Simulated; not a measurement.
**MgGa$_{15}$As$_{16}$: course of a relaxation**

These are results of DFT LDA, scalar-relativistic, plane waves, PAW, not measurements. (420 eV cutoff, 3×3×3 k-mesh, Gaussian smearing of 0.02 eV, collinear spin)

What was changed: Mg on a Ga site (Wyckoff letter a), charge +0, atoms relaxed at the host's cell.

The starting moments were lost, and the run ended without a moment.

In a supercell of 32 atoms the defect feels its periodic images, and the cell reads as a metal on the mesh, so a level in the gap can't be told from a carrier in the bands.

Command:

```bash
dft run input.yaml --threads 4 --pin off --max-ram 8192MiB --backend cpu --events-out ev --progress --plain --runs-dir out
```

Input:

```yaml
crystal:
  lattice:
    - [-5.603381592, 5.603381592, -5.603381592]
    - [5.603381592, -5.603381592, -5.603381592]
    - [-5.603381592, -5.603381592, 5.603381592]
  atoms:
    - { symbol: Mg, position: [0.2369454947, 0.7493190492, 0.000638254], spin: 0.2 }
    - { symbol: Ga, position: [0.0, 0.75, 0.25] }
    - { symbol: Ga, position: [0.75, 0.75, 0.5] }
    - { symbol: Ga, position: [0.5, 0.5, 0.0] }
    - { symbol: Ga, position: [0.5, 0.75, 0.75] }
    - { symbol: Ga, position: [0.25, 0.5, 0.25] }
    - { symbol: Ga, position: [0.0, 0.5, 0.5] }
    - { symbol: Ga, position: [0.75, 0.25, 0.0] }
    - { symbol: Ga, position: [0.75, 0.5, 0.75] }
    - { symbol: Ga, position: [0.5, 0.25, 0.25] }
    - { symbol: Ga, position: [0.25, 0.25, 0.5] }
    - { symbol: Ga, position: [0.0, 0.0, 0.0] }
    - { symbol: Ga, position: [0.0, 0.25, 0.75] }
    - { symbol: Ga, position: [0.75, 0.0, 0.25] }
    - { symbol: Ga, position: [0.5, 0.0, 0.5] }
    - { symbol: Ga, position: [0.25, 0.0, 0.75] }
    - { symbol: As, position: [0.517322345, 0.0041845009, 0.2550733264], spin: 0.2 }
    - { symbol: As, position: [0.25, 1.0, 0.5] }
    - { symbol: As, position: [1.0, 1.0, 0.75] }
    - { symbol: As, position: [0.75, 0.75, 0.25] }
    - { symbol: As, position: [0.75, 1.0, 1.0] }
    - { symbol: As, position: [0.5, 0.75, 0.5] }
    - { symbol: As, position: [0.2461696773, 0.7523502935, 0.7511159692], spin: 0.2 }
    - { symbol: As, position: [0.0, 0.5, 0.25] }
    - { symbol: As, position: [0.9820950456, 0.7506711979, 0.9878252278], spin: 0.2 }
    - { symbol: As, position: [0.75, 0.5, 0.5] }
    - { symbol: As, position: [0.5, 0.5, 0.75] }
    - { symbol: As, position: [0.25, 0.25, 0.25] }
    - { symbol: As, position: [0.2542930583, 0.5049641964, 0.0006162382], spin: 0.2 }
    - { symbol: As, position: [1.0, 0.25, 0.5] }
    - { symbol: As, position: [0.75, 0.25, 0.75] }
    - { symbol: As, position: [0.5, 0.25, 0.0] }
  host:
    lattice:
      - [0.0, 2.801690796, 2.801690796]
      - [2.801690796, 0.0, 2.801690796]
      - [2.801690796, 2.801690796, 0.0]
    atoms:
      - { symbol: Ga, position: [0.0, 0.0, 0.0] }
      - { symbol: As, position: [0.75, 0.75, 0.75] }
basis:
  ecutwfc: 420
  xc_grid: 2
kpoints:
  mp_grid: { grid: [3, 3, 3], shift: [0.0, 0.0, 0.0] }
hamiltonian:
  xc: lda
scf:
  occupations: { method: gaussian, width: 0.02 }
output:
  forces: true
  stress: false
  eigenvalues: true
  populations: true
  charged_corrections:
    defect_position: [0.25, 0.75, 0.0]
    epsilon: [[15.8256, 0.0, 0.0], [0.0, 15.8256, 0.0], [0.0, 0.0, 15.8256]]
magnetization:
  spin_polarized: true
relax:
  adjacent_minimum: "off"
  f_tol: 0.025
  max_steps: 45
```

F is the free energy.

Steps:

```tsv
step	F − F(1) (eV)	largest force component (eV/Å)
1	0.0000	1.036
2	-0.2834	0.208
3	-0.3039	0.022
4	-0.3039	0.022
```

Relaxed structure:

```cif
data_structure
_symmetry_space_group_name_H-M 'P 1'
_symmetry_Int_Tables_number 1
_cell_length_a 9.7053
_cell_length_b 9.7053
_cell_length_c 9.7053
_cell_angle_alpha 109.471
_cell_angle_beta 109.471
_cell_angle_gamma 109.471
_cell_volume 703.74
loop_
_atom_site_label
_atom_site_type_symbol
_atom_site_fract_x
_atom_site_fract_y
_atom_site_fract_z
_atom_site_occupancy
Mg1 Mg 0.24842 0.75036 0.00014 1
Ga1 Ga 0.99636 0.75049 0.24888 1
Ga2 Ga 0.74936 0.75035 0.49990 1
Ga3 Ga 0.49840 0.49696 0.99998 1
Ga4 Ga 0.49816 0.75040 0.74650 1
Ga5 Ga 0.24973 0.49653 0.24843 1
Ga6 Ga 0.00135 0.50193 0.49781 1
Ga7 Ga 0.74929 0.25030 0.99988 1
Ga8 Ga 0.74679 0.50075 0.75012 1
Ga9 Ga 0.50325 0.25247 0.25328 1
Ga10 Ga 0.24930 0.25046 0.50000 1
Ga11 Ga 0.99606 0.99963 0.99986 1
Ga12 Ga 0.00139 0.24832 0.75136 1
Ga13 Ga 0.75207 0.00368 0.25329 1
Ga14 Ga 0.50343 0.00393 0.50223 1
Ga15 Ga 0.24963 0.99877 0.74605 1
As1 As 0.50833 0.00883 0.25839 1
As2 As 0.24991 0.00100 0.49762 1
As3 As 0.99942 0.99774 0.74940 1
As4 As 0.74755 0.75031 0.25030 1
As5 As 0.74735 0.00084 0.99980 1
As6 As 0.49972 0.75025 0.49761 1
As7 As 0.24971 0.75051 0.74176 1
As8 As 0.99941 0.49998 0.24713 1
As9 As 0.98959 0.75023 0.99947 1
As10 As 0.75207 0.50295 0.50179 1
As11 As 0.49704 0.50000 0.74946 1
As12 As 0.24985 0.24812 0.25047 1
As13 As 0.24988 0.49212 0.00006 1
As14 As 0.00207 0.25266 0.50208 1
As15 As 0.75218 0.25252 0.75256 1
As16 As 0.49977 0.24811 0.99967 1
```

The run converged. It took 16 min on 4 threads of Intel(R) Xeon(R) Processor @ 2.70GHz (shared host), peak memory 5.8 GiB.